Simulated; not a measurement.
# TaO$_{2}$: dependence on the spin–orbit coupling

Method: DFT PBE, plane waves, PAW. The atoms stay where they are, in a cell that isn't relaxed at these levels; pressure is positive in compression. “Off” is scalar-relativistic.

```
Ta O
1.0
     5.00715    0.00000    0.00000
     0.00000    5.00715    0.00000
     0.00000    0.00000    2.87610
Ta O
2 4
Direct
  0.00000 0.00000 0.50000
  0.50000 0.50000 0.00000
  0.71472 0.28528 0.50000
  0.28528 0.71472 0.50000
  0.21472 0.21472 0.00000
  0.78528 0.78528 0.00000
```

```
plane-wave cutoff : 420 eV
Γ-centred k-mesh  : 8×8×12
occupation rule   : Gaussian smearing, 0.1 eV
```

```json
{"spin–orbit coupling": "off", "gap on mesh (eV)": "metal", "P (GPa)": "-1.1", "largest force (eV/Å)": "0.078"}
{"spin–orbit coupling": "on", "gap on mesh (eV)": "metal", "P (GPa)": "-1.3", "largest force (eV/Å)": "0.088"}
```

Timing: of two timed runs behind this (inputs of 6 atoms), the shorter took 15 s of wall time and the longer 2.1 min, on one thread of Arm Neoverse V1. The hosts were shared, so the times are rough. The program was a development build.
